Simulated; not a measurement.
**CuI: enthalpy against pressure**

CuI, P6_3mc, a = 4.188 Å, c = 6.896 Å. This isn't the usual stable structure of the compound. The program: PBEsol, PAW, 420 eV, Γ-centred 6×6×4 mesh on 4 atoms, Gaussian smearing 0.02 eV; no spin polarisation. Cell and atoms are relaxed at each pressure, and no other structure is tried, so the rows at high pressure may lie past a change of phase. y is the enthalpy over the state at zero pressure; there V0 = 26.185 Å³/atom. The pressures are the targets, met within 0.02 GPa.

| P (GPa) | y (eV/atom) |
| --- | --- |
| -3.0 | -0.5078 |
| 0.0 | 0.0000 |
| 3.0 | 0.4770 |
| 8.0 | 1.2253 |
| 15.0 | 2.2028 |
| 30.0 | ? |
| 60.0 | 7.4968 |

Q: Fit y = c1 P + c2 P² + c3 P³ to the other rows, say what c1 and c2 mean, and predict the missing value.

A: Least squares on the rows shown. y = 0.16335 P − 0.0012664 P² + 1.0441×10⁻⁵ P³. Since dH/dP = V, c1 is V0: 0.16335 eV/GPa × 160.2 = 26.169 Å³ against 26.185; c2 = −V0/(2B0) gives B0 = 64 GPa, where a Birch–Murnaghan fit to the volumes of the same runs (not shown) gives 49 GPa: a cubic over this range folds the higher terms into c2. Above P = −c2/(3 c3) = 40 GPa the cubic's slope, the volume, would rise with pressure, so the form fails there. At P = 30.0 the fit asked for gives 4.0426 eV/atom. The run gave 4.1231 eV/atom, so the fit is 0.0805 eV/atom too low, 1 % of the span of the series, against an rms of 0.0040 eV/atom on the fitted rows. With a term in P⁴ added, a fit to the same known rows predicts 4.1924 eV/atom, which misses by about as much or more on the other side: the known rows don't fix the higher terms.

Where the gap has closed, the smearing of 0.02 eV or less is narrow for a metal on this mesh. The mesh isn't the same in all rows (6×6×4, 12×12×4).

Run times: 13 of the runs behind this (inputs of 4 atoms) needed 19 s to 2.3 min of wall time each (median 32 s), on one thread of AMD EPYC 7R43 (Zen 3) or Arm Neoverse V1. For example: PBEsol cell relaxation, 59 s. Launch command: `dft run input.yaml --threads 1 --pin off --max-ram 2560MiB --backend cpu --events-out ev --progress --plain --runs-dir out`. The hosts were shared, and the program was a development build.
